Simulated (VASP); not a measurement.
Crystal: LuN.

```xyz
2
Lattice="0.0000 2.3830 2.3830 2.3830 0.0000 2.3830 2.3830 2.3830 0.0000" Properties=species:S:1:pos:R:3 pbc="T T T"
Lu    0.0000    0.0000    0.0000
N     2.3830    2.3830    2.3830
```

```yaml
Program: VASP 6.6.1
Task: relaxation of cell and atoms
Functional: PBEsol
Potentials_or_basis: VASP PAW PBE potentials, release 64 (Lu, N)
Cutoff: 600 eV
k_mesh: 10 × 10 × 10
Occupations: gaussian, width 0.02 eV
Spin: no spin polarisation
```

At the start: pressure -6.1 GPa; volume 13.53 Å³/atom.

Q: Where does the relaxation end?

A: Over 32 steps the energy falls by 9.3 meV/atom and the volume is 13.06 Å³/atom (-3.5 %); space group Fm-3m (No. 225, to 0.05 Å).

Step by step:
```csv
step,energy change (eV),largest force (eV/Å),pressure (GPa),volume (Å³)
1,0.0000,0.0000,-6.14,27.06
2,0.0069,0.0000,9.97,25.08
3,-0.0165,0.0000,0.21,26.07
4,0.1649,0.0000,-15.10,26.10
5,0.1357,0.0000,-45.69,25.36
6,0.3578,0.0000,-43.81,23.25
7,6.0744,0.0000,78.28,19.37
8,1.4295,0.0000,43.85,21.63
9,0.4366,0.0000,38.49,22.40
10,0.3122,0.0000,32.64,22.82
11,0.2395,0.0000,29.82,23.03
12,0.2198,0.0000,29.05,23.14
13,0.1261,0.0000,20.83,23.77
14,0.2119,0.0000,18.17,25.61
15,0.3164,0.0000,-17.78,29.55
16,0.0164,0.0000,-8.00,27.41
17,-0.0065,0.0000,-5.24,26.83
18,-0.0148,0.0000,-0.64,26.03
19,-0.0161,0.0000,1.01,25.95
20,-0.0166,0.0000,1.29,25.95
21,-0.0166,0.0000,1.18,25.96
22,-0.0180,0.0000,1.17,25.96
23,-0.0180,0.0000,1.11,25.96
24,-0.0180,0.0000,1.13,25.96
25,-0.0180,0.0000,1.20,25.96
26,-0.0180,0.0000,1.19,25.96
27,-0.0180,0.0000,1.08,25.97
28,-0.0181,0.0000,1.07,25.97
29,-0.0182,0.0000,0.91,25.99
30,-0.0184,0.0000,0.65,26.03
31,-0.0186,0.0000,0.14,26.10
32,-0.0186,0.0000,0.01,26.12
```

Final structure:
```
Lu N
1.0
     0.00000    2.35508    2.35508
     2.35508    0.00000    2.35508
     2.35508    2.35508    0.00000
Lu N
1 1
Direct
  0.00000 0.00000 0.00000
  0.50000 0.50000 0.50000
```

Caveat: the PAW data sets were made with another functional, which shifts forces and pressure a little.

Cost: the PBEsol cell relaxation behind this (2 atoms in its input) needed 47 min (wall time) on one MPI rank of AMD EPYC 9R14 (Zen 4). The command was `mpirun -np 1 vasp_std > vasp.out`. The host was shared with other jobs, which can slow a run.
